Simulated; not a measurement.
**KH: enthalpy against pressure**

KH, Fm-3m, a = 5.697 Å. The program: PBE, PAW, 420 eV, Γ-centred 8×8×8 mesh on 2 atoms, Gaussian smearing 0.02 eV; no spin polarisation. Cell and atoms are relaxed at each pressure, and no other structure is tried, so the rows at high pressure may lie past a change of phase. y is the enthalpy over the state at zero pressure; there V0 = 23.112 Å³/atom. The pressures are the targets, met within 0.06 GPa.

```tsv
P (GPa)	y (eV/atom)
0.0	0.0000
3.0	0.3968
8.0	0.9612
15.0	?
30.0	2.8783
60.0	4.8854
```

Problem. Fit y = c1 P + c2 P² + c3 P³ to the other rows, say what c1 and c2 mean, and predict the missing value.

Solution. Least squares on the rows shown. y = 0.13300 P − 0.0016119 P² + 1.2539×10⁻⁵ P³. Since dH/dP = V, c1 is V0: 0.13300 eV/GPa × 160.2 = 21.307 Å³ against 23.112; c2 = −V0/(2B0) gives B0 = 41 GPa, where a Birch–Murnaghan fit to the volumes of the same runs (not shown) gives 13.8 GPa. The volume falls by 58 % over the range, most steeply at the start, which a cubic can't follow: here c1 isn't V0 and c2 doesn't give B0. Above P = −c2/(3 c3) = 43 GPa the cubic's slope, the volume, would rise with pressure, so the form fails there. At P = 15.0 the fit asked for gives 1.6746 eV/atom. The run gave 1.6430 eV/atom, so the fit is 0.0316 eV/atom too high, 0.65 % of the span of the series, against an rms of 0.0067 eV/atom on the fitted rows. With a term in P⁴ added, a fit to the same known rows (none to spare) predicts 1.6219 eV/atom, a smaller miss on the other side.

The mesh isn't the same in all rows (8×8×8, 10×10×10).

Cost: 12 of the runs behind this (inputs of 2 atoms) took 0.94 to 4 s of wall time each (median 1.9 s), on one thread (processor not recorded). Of these: PBE cell relaxation, 4 s. The program was a development build.
